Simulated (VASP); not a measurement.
In2Se3, 5 atoms in the cell. The typed cell holds 5 atoms: a = 3.975 Å, b = 3.976 Å, c = 9.864 Å, α = 89.81°, β = 89.90°, γ = 60.03°. The cell comes from a database or a generator and needn't be the stable form of this composition.

| Quantity | Value |
| --- | --- |
| Program | VASP 6.6.1 |
| Task | single point |
| Functional | PBE |
| Potentials or basis | VASP PAW PBE potentials, release 64 (In_d, Se) |
| Cutoff | 520 eV |
| k mesh | 8 × 8 × 3 |
| Occupations | fermi-dirac, width 0.05 eV |
| Spin | no spin polarisation |
| Further INCAR settings | ALGO = Normal; EDIFF = 1e-07; NBANDS = 30 |

Potentials or basis: VASP PAW PBE potentials, release 64 (In_d, Se).

Launch:

```bash
$ cat potpaw_PBE.64/In_d/POTCAR potpaw_PBE.64/Se/POTCAR > POTCAR
$ mpirun -np 1 vasp_std > vasp.out
```

Hardware: 1 thread of Intel(R) Xeon(R) Platinum 8259CL CPU @ 2.50GHz (Skylake/Cascade Lake), with other jobs on the host.

Question: How long does it take, and how much memory?

Answer: Wall time 7.3 min on 1 thread of Intel(R) Xeon(R) Platinum 8259CL CPU @ 2.50GHz (Skylake/Cascade Lake), with other jobs on the host, peak memory 0.47 GiB. Counts: scf iterations 15, k points 98.
